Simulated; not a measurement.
**Al₃GaN₄: energy along a strain**

Al₃GaN₄, Pm, a = 5.083 Å, b = 3.151 Å, c = 5.455 Å, β = 90.0°. The structure is a Materials Project entry; whether it is the stable form wasn't checked. The program: PBE, PAW, 420 eV, Γ-centred 6×8×4 mesh on 8 atoms, Gaussian smearing 0.05 eV; no spin polarisation. Cell vectors (Å): 5.083 0.000 0.000; 0.000 3.151 0.000; -0.004 0.000 5.455. The cell is strained by x per cent times the pattern (0 1 0 0 0 0) in the order xx yy zz yz xz xy (engineering shears), with fractional coordinates held. y is the free energy over the start, V0 = 10.922 Å³/atom. Points with a strain past 8.5 % were computed too (3) and aren't used here.

```
x (%) y (meV/atom)
-7.50             ?
-5.00         40.46
-2.50          9.54
 0.00          0.00
 2.50          8.43
 5.00         31.80
 7.50         67.52
```

Question: Fit y = c2 x² + c3 x³ to the other rows, get the stiffness along the pattern, and predict the missing energy.

Answer: Least squares on the rows shown. y = 1.4489 x² − 0.033364 x³. The clamped-ion stiffness p·C·p = 2 × 14.49 eV × 160.2 / 10.922 Å³ = 425 GPa, which is C22 in these axes. At x = -7.50 the fit asked for gives 95.58 meV/atom. The run gave 96.81 meV/atom, so the fit is 1.23 meV/atom too low, 1.3 % of the span of the series, against an rms of 0.13 meV/atom on the fitted rows. The row lies outside the fitted range. With a term in x⁴ added, a fit to the same known rows predicts 96.75 meV/atom, so most of the miss is curvature that the known rows already hold.

Cost: 10 runs of about 2.9 core-minutes in all, on Intel Xeon Processor @ 2.70GHz (shared hosts).